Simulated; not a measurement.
The system is CaNi2.

```
Ni Ca
1.0
     0.00000    3.56266    3.56266
     3.56266    0.00000    3.56266
     3.56266    3.56266    0.00000
Ni Ca
4 2
Direct
  0.12500 0.12500 0.62500
  0.12500 0.62500 0.12500
  0.62500 0.12500 0.12500
  0.12500 0.12500 0.12500
  0.75000 0.75000 0.75000
  0.50000 0.50000 0.50000
```

The cell is a database's computed one.

- Program: an electronic-structure code
- Task: relaxation of cell and atoms
- Functional: revPBE
- Dispersion: D3(BJ)
- Potentials or basis: built-in PAW
- Cutoff: 420 eV (not typed: the program's choice for these potentials)
- k mesh: 7 × 7 × 7
- Occupations: fermi-dirac, width 0.05 eV
- Spin: collinear spin, ferromagnetic start
- Starting moments: [1.0, 1.0, 1.0, 1.0, 0.0, 0.0] μB

At the start: volume 15.07 Å³/atom.

**Question.** How do energy, volume and symmetry change on relaxing?

**Answer.** It ends after 4 steps and the volume is 14.58 Å³/atom (-3.3 %); space group Fd-3m (No. 227, to 0.05 Å); moment 0.00 μB per cell.

The path:
```csv
step,energy change (eV),largest force (eV/Å),volume (Å³)
1,0.0000,0.0000,90.44
2,-0.0299,0.0000,87.98
3,-0.0309,0.0000,87.47
4,-0.0302,0.0000,87.47
```

Final structure:
```cif
data_structure
_symmetry_space_group_name_H-M 'P 1'
_symmetry_Int_Tables_number 1
_cell_length_a 4.9826
_cell_length_b 4.9826
_cell_length_c 4.9826
_cell_angle_alpha 60.000
_cell_angle_beta 60.000
_cell_angle_gamma 60.000
_cell_volume 87.47
loop_
_atom_site_label
_atom_site_type_symbol
_atom_site_fract_x
_atom_site_fract_y
_atom_site_fract_z
_atom_site_occupancy
Ni1 Ni 0.12500 0.12500 0.62500 1
Ni2 Ni 0.12500 0.62500 0.12500 1
Ni3 Ni 0.62500 0.12500 0.12500 1
Ni4 Ni 0.12500 0.12500 0.12500 1
Ca1 Ca 0.75000 0.75000 0.75000 1
Ca2 Ca 0.50000 0.50000 0.50000 1
```

Caveat: the plane-wave basis is chosen anew once the cell has moved, so the energies of steps on either side of that aren't comparable; pairwise dispersion overbinds metals, which lowers pressure and volume; the PAW data sets come from PBE, with cores solved anew for the run's functional, which leaves a small shift of forces and pressure; the starting moments weren't kept.

Timing: the revPBE+D3(BJ) cell relaxation behind this (6 atoms in its input) took 79 s of wall time on 2 threads of Intel Xeon at 2.5 GHz (Skylake/Cascade Lake), with a peak memory of 0.55 GiB. The command was `dft run input.yaml --threads 2 --pin off --max-ram 5632MiB --backend cpu --events-out ev --progress --plain --runs-dir out`. The host was shared with other jobs. The program was a development build.
